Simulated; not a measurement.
Collinear states of SrCrO3

All numbers below come from DFT PBE+U, scalar-relativistic, plane waves, PAW.

```yaml
crystal:
  lattice:
    - [3.89320, 0.00000, 0.00000]
    - [0.00000, 3.89320, 0.00000]
    - [0.00000, 0.00000, 3.89320]
  atoms:
    - { symbol: Sr, position: [0.50000, 0.50000, 0.50000] }
    - { symbol: Cr, position: [0.00000, 0.00000, 0.00000] }
    - { symbol: O, position: [0.50000, 0.00000, 0.00000] }
    - { symbol: O, position: [0.00000, 0.50000, 0.00000] }
    - { symbol: O, position: [0.00000, 0.00000, 0.50000] }
```

| Item | Value |
| --- | --- |
| plane-wave cutoff | 420 eV |
| Γ-centred k-mesh | 10×10×10 |
| occupation rule | Gaussian smearing, 0.05 eV |
| U_eff on Löwdin-orthogonalised atomic d orbitals | Cr 1 eV |
| list of starting moments (μB, in atom order) | 0 3 0 0 0 |
| check for lower electronic states after the SCF | on |

All runs keep this geometry, which isn't relaxed for the lowest state (largest force there 0.000 eV/Å, pressure -6.4 GPa) and needn't be a stable compound; relaxing each order can shift differences of a few meV. A propagation vector, in units of the reciprocal vectors, doubles the cell, which takes an equally dense mesh. Site moments are spin moments in atom-centred spheres that scale with the neighbour distance. The states are those that the runs reached from these starts; a lower one can exist.

Question: Order the starts by the energy of the state that they reach, lowest first.
A. ferromagnetic
B. antiferromagnetic, doubled cell, propagation vector (0, 1/2, 1/2)

Answer: B (0.00 meV/atom), A (13.1 meV/atom).

```csv
start,ends,energy above lowest (meV/atom),site moments (μB),gap on mesh (eV),P (GPa)
ferromagnetic,ferromagnetic,13.1,Cr +1.72,metal,-5.4
"antiferromagnetic, doubled cell, propagation vector (0, 1/2, 1/2)",antiferromagnetic,0.00,"Cr +1.63, O -0.08, Cr -1.63, O +0.08",metal,-6.4
```

Symmetry holds off the tilts and polar distortions that many cubic perovskites undergo.

Cost: 2 runs of about 5.2 core-minutes in all, on Arm Neoverse V1 (shared hosts).